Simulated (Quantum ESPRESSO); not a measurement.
ZrO2:

```
CELL_PARAMETERS angstrom
0.00000 2.54507 2.54507
2.54507 0.00000 2.54507
2.54507 2.54507 0.00000
ATOMIC_POSITIONS crystal
Zr 0.00000 0.00000 0.00000
O 0.75000 0.75000 0.75000
O 0.25000 0.25000 0.25000
```

Measurements of this composition are mostly on another form, of space group No. 14.

```yaml
Program: Quantum ESPRESSO 7.5
Task: Hubbard U by linear response
Functional: PBE
Potentials_or_basis: PseudoDojo 0.4.1 SR PBE standard
Cutoff: 1143 eV
Density_cutoff: 4572 eV
k_mesh: 6 × 6 × 6
Occupations: fermi-dirac, width 0.05 eV
Spin: no spin polarisation
Hubbard_terms: Zr d U = 4.0 eV
Start_of_the_occupations: default
Hubbard_projectors: ortho-atomic
Mixing_beta: 0.3
Most_SCF_iterations: 120
SCF_threshold: 6e-10 Ry
q_mesh: 2 × 2 × 2
```

The first run showed a gap, so the response started from a second, tighter run with fixed occupations.

Question: What Hubbard parameters does linear response give?

Answer: U = 2.71 eV on Zr 4d. The values belong to these projectors, potentials and this ground state, and don't carry over to other codes.

Hubbard U from linear response:
| site | manifold | U (eV) |
| --- | --- | --- |
| 1 | Zr-4d | 2.71 |
On the first site the bare response is -0.271 and the screened one -0.156 eV⁻¹.

Eigenvalues of the final occupation matrices:
```tsv
site	spin	trace	eigenvalues
Zr 1 4d	each	0.99	0.11 0.11 0.25 0.25 0.25
```

Cost: the Quantum ESPRESSO run behind this (3 atoms in its input) took 3.6 min (wall time) on one thread of Arm Neoverse V2. The host was shared, so the time is rough.
